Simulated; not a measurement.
# CsS: do energies and stresses tell the same story?

All numbers below come from DFT PBE, scalar-relativistic, plane waves, PAW.

Cutoff 420 eV; k points 6×6×6 on the computed 4-atom cell (Γ-centred); Gaussian smearing, width 0.02 eV; no spin polarisation.

Relaxed cell: Immm, a = 5.260 Å, b = 7.398 Å, c = 9.059 Å, α = 90.00°, β = 90.00°, γ = 90.00°, 4 atoms in the primitive cell. Whether it is the stable form of this composition wasn't checked.

Energies at zero smearing and pressures from the stress tensor, at volumes with shape and atoms relaxed:
```csv
V (Å³/atom),E − E(first) (meV/atom),P (GPa)
38.778,0.00,1.982
40.100,-13.73,1.389
41.422,-22.87,0.856
42.744,-27.94,0.394
44.066,-29.52,0.001
45.388,-28.16,-0.320
46.710,-24.39,-0.585
48.473,-16.42,-0.851
```

Problem. Check P = −dE/dV between neighbouring volumes, and get the bulk modulus from the pressures alone.

Solution. With 1 eV/Å³ = 160.2 GPa:
```csv
middle V (Å³/atom),−ΔE/ΔV (GPa),mean P (GPa)
39.439,1.664,1.686
40.761,1.107,1.123
42.083,0.615,0.625
43.405,0.191,0.197
44.727,-0.165,-0.159
46.049,-0.457,-0.452
47.592,-0.724,-0.718
```

The two differ by 0.022 GPa at most. The mean of two end pressures misses the average over a step by about ΔV² P″/12, up to 0.006 GPa here; with that taken off 0.016 GPa remains. Around V = 44.066 Å³/atom, the two neighbours give B = −V ΔP/ΔV = 44.066 × 0.713 / 2.644 = 11.9 GPa, against B0 = 11.6 GPa from the Birch–Murnaghan fit of the energies.

Wall time of the runs with 4 atoms in the input, where recorded: PBE fixed-volume relaxation (7 runs), 38 to 51 s each; PBE single point, 56 s; PBE cell relaxation, 71 s. They ran on one thread (processor not recorded). This isn't a like-for-like benchmark. The program was a development build.
